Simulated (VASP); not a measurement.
Write the native input for VASP 6.6.1 that does the following.

| Quantity | Value |
| --- | --- |
| Task | single point |
| Functional | PBE |
| Potentials or basis | VASP PAW PBE potentials, release 64 (Sn_d_GW, S_GW) |
| Cutoff | 450 eV |
| k mesh | 4 × 4 × 4 |
| Occupations | gaussian, width 0.02 eV |
| Spin | no spin polarisation |
| Further INCAR settings | ALGO = Normal; EDIFF = 1e-06; NBANDS = 17 |

The structure of SnS lies in POSCAR:

```
SnS
1.0
    0.0000000000      2.9000000000      2.9000000000
    2.9000000000      0.0000000000      2.9000000000
    2.9000000000      2.9000000000      0.0000000000
Sn S
1 1
Direct
    0.5000000000      0.5000000000      0.5000000000
    0.0000000000      0.0000000000      0.0000000000
```

Measurements of this composition are mostly on another form, of space group No. 62.

These files were run (other wordings do the same):

INCAR

```
PREC = Accurate ; ENCUT = 450
EDIFF = 1E-6 ; ISMEAR = 0
SIGMA = 0.02 ; LREAL = F
LASPH = T ; NELM = 60
ALGO = Normal ; ISIF = 2
LWAVE = F ; LCHARG = T
GGA = PE ; LELF = T
LVHAR = T ; NBANDS = 17
```

KPOINTS

```
regular mesh
0
Gamma
  4 4 4
```

Potentials or basis: VASP PAW PBE potentials, release 64 (Sn_d_GW, S_GW).

The run is started by

```console
$ cat potpaw_PBE.64/Sn_d_GW/POTCAR potpaw_PBE.64/S_GW/POTCAR > POTCAR
$ mpirun -np 1 vasp_std > vasp.out
```

It gave:

The pressure is -0.3 GPa and the band gap on the k mesh is 0.61 eV, direct.

Caveat: the k mesh is coarse (spacing up to 0.47 Å⁻¹), so the values aren't converged; spin-orbit coupling is left out, which moves the levels of the heavy elements.

Wall time 11 s on 1 thread of AMD EPYC 7R43 64-Core Processor (Zen 3), on a shared host, peak memory 0.13 GiB.
